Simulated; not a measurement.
The system is YbMn2Sb2.

```xyz
5
Lattice="4.5220 0.0000 0.0000 -2.2610 3.9162 0.0000 0.0000 0.0000 7.4390" Properties=species:S:1:pos:R:3 pbc="T T T"
Yb    0.0000    0.0000    0.0000
Sb    2.2610    1.3054    5.5049
Sb    0.0000    2.6108    1.9341
Mn    2.2610    1.3054    2.8268
Mn    0.0000    2.6108    4.6122
```

Program: an electronic-structure code. Alike in all runs: potentials or basis built-in PAW; cell as given; k mesh 5 × 5 × 3; cutoff (eV) 420; smearing fermi-dirac 0.05 eV.

Q: Order these runs on this cell by their pressure, lowest first.
A. level LDA; spin non-collinear, ferromagnetic start, SOC; points for each segment of the path 14
B. level PBEsol; spin off
C. level PBE; spin non-collinear, ferromagnetic start, SOC; points for each segment of the path 14

A: B (-14.3 GPa), A (-7.7 GPa), C (-1.8 GPa).

Caveats: the PAW data sets come from PBE, with cores solved anew for the run's functional, which leaves a small shift of forces and pressure (some runs); the thresholds are loose for stress (some runs).

Run times: 3 timed runs behind this (inputs of 5 atoms) needed 5.2 s to 8.3 min of wall time each, on 2 threads of various Arm Neoverse and Intel Xeon processors. The hosts were shared, and the program was a development build.
